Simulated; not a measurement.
Method: DFT PBE, scalar-relativistic, plane waves, PAW, and for the lanthanide a 4f-in-core norm-conserving potential. All cells share a 660 eV cutoff and Γ-centred k meshes spaced at most about 0.3 Å⁻¹ (about 0.25 or finer for metals, 2π included). No spin polarisation.

Temperature and zero-point effects are left out.

Compare these two cells of NdS2, each relaxed at this level.

A.

```yaml
crystal:
  lattice:
    - [0.00000, 3.37187, 3.37187]
    - [3.37187, 0.00000, 3.37187]
    - [3.37187, 3.37187, 0.00000]
  atoms:
    - { symbol: Nd, position: [0.00000, 0.00000, 0.00000] }
    - { symbol: S, position: [0.75000, 0.75000, 0.75000] }
    - { symbol: S, position: [0.25000, 0.25000, 0.25000] }
```

B.

```yaml
crystal:
  lattice:
    - [8.15322, 0.00000, 0.00000]
    - [0.00000, 4.04513, 0.00000]
    - [-0.02092, 0.00000, 8.07599]
  atoms:
    - { symbol: Nd, position: [0.27554, 0.71028, 0.62895] }
    - { symbol: Nd, position: [0.72445, 0.21028, 0.87105] }
    - { symbol: Nd, position: [0.72445, 0.28972, 0.37105] }
    - { symbol: Nd, position: [0.27554, 0.78972, 0.12895] }
    - { symbol: S, position: [0.00277, 0.15609, 0.60852] }
    - { symbol: S, position: [0.99723, 0.65609, 0.89148] }
    - { symbol: S, position: [0.99723, 0.84391, 0.39148] }
    - { symbol: S, position: [0.00277, 0.34391, 0.10852] }
    - { symbol: S, position: [0.63284, 0.76122, 0.12573] }
    - { symbol: S, position: [0.36716, 0.26122, 0.37427] }
    - { symbol: S, position: [0.36716, 0.23878, 0.87427] }
    - { symbol: S, position: [0.63284, 0.73878, 0.62573] }
```

Task: Which would you expect to be lower, and how large is the difference?

Result: B is lower, by 0.33 eV/atom. A has the fluorite type, space group Fm-3m (No. 225), 25.6 Å³/atom and no gap on its mesh; B has space group P2_1/c (No. 14), 22.2 Å³/atom and a gap of 0.36 eV. Counting S atoms around Nd (those within 1.25 times the shortest such distance or 1.15 times the sum of covalent radii, 1.27 where that leaves under three), A has Nd 8 and B has Nd 9. B holds S–S pairs (shortest 2.16 Å); in A the shortest S–S distance is 3.37 Å. The denser one is the lower, and pressure would at first widen the difference. Origin: A, invented; B, reached from a Materials Project cell.

Kohn–Sham gaps at this level usually fall short of measured ones. In Fm-3m an odd number of valence electrons (the lanthanide is held trivalent, its 4f shell in the core) allows no gap without spin; another valence of the lanthanide, a larger cell or a magnetic state could open one. Cells relaxed within their symmetry can be saddle points.

The lanthanide is trivalent by construction, without f bands, f moments or other valences.
